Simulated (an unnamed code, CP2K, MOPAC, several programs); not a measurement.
Energy against volume for a 10-atom cell of Sr2TaGaO6 from a published structure, at fixed shape and fractional coordinates, computed by several methods (PBE and r2SCAN, where shown, with plane waves in the unnamed code); the cell shown is that of r2SCAN. With free coordinates or axes held, a curve is too stiff, and on another method's shape its minimum isn't the method's own volume. Space group I4/m (No. 87), tetragonal; a = 5.561 Å, c = 7.927 Å in the conventional setting, 12.26 Å³ an atom. Sr is surrounded by 12 O at 2.64–2.95 Å; Ta is surrounded by 6 O at 1.98 Å; Ga is surrounded by 6 O at 1.98 Å; O is surrounded by 1 Ta at 1.98 Å and 1 Ga at 1.98 Å and 4 Sr at 2.78 Å; O is surrounded by 1 Ga at 1.98 Å and 1 Ta at 1.98 Å and 4 Sr at 2.64–2.95 Å. No spin polarisation; the structure comes from an open crystallographic database, the properties from the calculation. Energies count from each curve's lowest point; fits are third-order Birch-Murnaghan.

Space group I4/m (No. 87). a = 5.561 Å, b = 5.561 Å, c = 7.927 Å, α = 90.00°, β = 90.00°, γ = 90.00°
```csv
atom,site,symmetry,x,y,z
Sr,4d,-4..,0.0000,0.5000,0.2500
Ta,2b,4/m..,0.5000,0.5000,0.0000
Ga,2a,4/m..,0.0000,0.0000,0.0000
O,4e,4..,0.0000,0.0000,0.2503
O,8h,m..,0.2777,0.2222,0.0000
```

PM7 (MOPAC), on the shape of the cell shown, as a cluster of 80 atoms at the zone centre:
```csv
V (Å³/atom),E (meV/atom)
10.787,1192.41
11.523,715.08
12.258,347.83
12.994,122.57
13.729,0.00
```
The lowest point is an end point, so the minimum isn't bracketed.

**Question.** PBE, on the shape of its own relaxed cell, gives
```
V (Å³/atom)  E (meV/atom)
     11.856         27.64
     12.234          6.55
     12.613          0.00
     12.991          5.82
     13.370         22.09
```
What equilibrium volume and bulk modulus follow?

**Answer.** V₀ = 12.61 Å³ an atom and B₀ = 174 GPa.

PBE/DZVP (CP2K), on the shape of the cell shown:
```
V (Å³/atom)  E (meV/atom)
     10.787        176.26
     11.523         51.25
     12.258          0.00
     12.994          5.71
     13.729         48.65
```
The points scatter about a smooth fit, so no fit is quoted.

r2SCAN, on the shape of its own relaxed cell:
```
V (Å³/atom)  E (meV/atom)
     11.523         30.07
     11.891          7.10
     12.258          0.00
     12.626          6.38
     12.994         24.25
```
V₀ = 12.26 Å³ an atom and B₀ = 195 GPa.

light PBE (260 eV, its own mesh), on the shape of the cell shown:
```tsv
V (Å³/atom)	E (meV/atom)
11.278	92.83
11.768	43.44
12.258	0.00
12.749	20.45
13.239	91.93
13.729	76.27
```
The points scatter about a smooth fit, as a low cutoff and a light mesh can make them, so no fit is quoted.

Wall time of the runs, where recorded: PBE single point in the unnamed code (11 runs, 10 atoms), 0.68 to 6.5 s each on 2 threads; r2SCAN single point in the unnamed code (5 runs, 10 atoms), 12 to 15 s each on 2 threads. They ran on Arm Neoverse V2. The hosts were shared, and the unnamed code was a development build.
